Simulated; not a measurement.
Crystal: SrFe2As2.

```
Sr As Fe
1.0
    -1.96215    1.96215    6.18220
     1.96215   -1.96215    6.18220
     1.96215    1.96215   -6.18220
Sr As Fe
1 2 2
Direct
  0.00000 0.00000 0.00000
  0.64000 0.64000 0.00000
  0.36000 0.36000 0.00000
  0.75000 0.25000 0.50000
  0.25000 0.75000 0.50000
```

Base run:

```yaml
Program: an electronic-structure code
Functional: LDA
Potentials_or_basis: all-electron LAPW, scalar-relativistic
Cutoff: 308 eV
Density_cutoff: 1233 eV
Basis_error_allowed: 0.002 eV/atom
k_mesh: 10 × 10 × 10
Occupations: fermi-dirac, width 0.05 eV
Spin: collinear spin, ferromagnetic start
Starting_moments: "[0.0, 0.0, 0.0, 3.0, 3.0] μB"
```

Its results: pressure -10.2 GPa; net moment 0.00 μB per cell; site moments Sr -0.00; As -0.00; Fe +1.39, -1.39 μB; largest force 1.409 eV/Å.

Problem. The run is repeated on the same cell with these changes: functional from LDA to PBEsol. What comes out?

Solution. Pressure -5.8 GPa; net moment 0.00 μB per cell; site moments Sr -0.00; As -0.00; Fe +1.73, -1.73 μB; largest force 0.926 eV/Å.

PBEsol binds less tightly than LDA, so the same cell stands under more pressure.

Caveats: forces of over 1 eV/Å show positions far from the minimum, so gaps and moduli don't describe the material at rest (some runs).

Not every run made on this cell is shown here.

Wall-clock times with 5 atoms in the input: LDA band structure, 15 min; PBEsol band structure, 18 min. They ran on 4 threads of Arm Neoverse V1. Launch command: `dft run input.yaml --threads 4 --pin off --max-ram 14336MiB --backend cpu --events-out ev --progress --plain --runs-dir out`. The times give a sense of scale, and aren't a controlled comparison. The hosts were shared, and the program was a development build.
